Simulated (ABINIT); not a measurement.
The system is LuSb.

```xyz
2
Lattice="0.0000 3.0393 3.0393 3.0393 0.0000 3.0393 3.0393 3.0393 0.0000" Properties=species:S:1:pos:R:3 pbc="T T T"
Lu    0.0000    0.0000    0.0000
Sb    3.0393    3.0393    3.0393
```

The cell is a database's computed one.

```yaml
Program: ABINIT 10.8.3 (patched build)
Task: relaxation of cell and atoms
Functional: LDA
Potentials_or_basis: JTH PAW LDA v2.0
Cutoff: 626 eV
k_mesh: 6 × 6 × 6
Occupations: fermi-dirac, width 0.05 eV
Spin: no spin polarisation
```

At the start: pressure -4.7 GPa; volume 28.08 Å³/atom.

Task: How do energy, volume and symmetry change on relaxing?

Result: Over 5 steps the energy falls by 32.1 meV/atom and the volume is 26.03 Å³/atom (-7.3 %); space group Fm-3m (No. 225, to 0.05 Å).

The path:
```csv
step,energy change (eV),largest force (eV/Å),pressure (GPa),volume (Å³)
1,0.0000,0.0000,-4.70,56.15
2,-0.0216,0.0000,-3.91,55.35
3,-0.0639,0.0000,0.40,51.77
4,-0.0643,0.0000,-0.02,52.07
5,-0.0643,0.0000,0.00,52.06
```

Final structure:
```xyz
2
Lattice="0.0000 2.9636 2.9636 2.9636 0.0000 2.9636 2.9636 2.9636 0.0000" Properties=species:S:1:pos:R:3 pbc="T T T"
Lu    0.0000    0.0000    0.0000
Sb    2.9636    2.9636    2.9636
```

Time and hardware: the LDA cell relaxation behind this (2 atoms in its input) needed 55 s of wall time on 4 MPI ranks of AMD EPYC 9R45 (Zen 5). Command: `mpirun --bind-to none -np 4 abinit run.abi > log 2>&1`. The host was shared, so the time is rough.
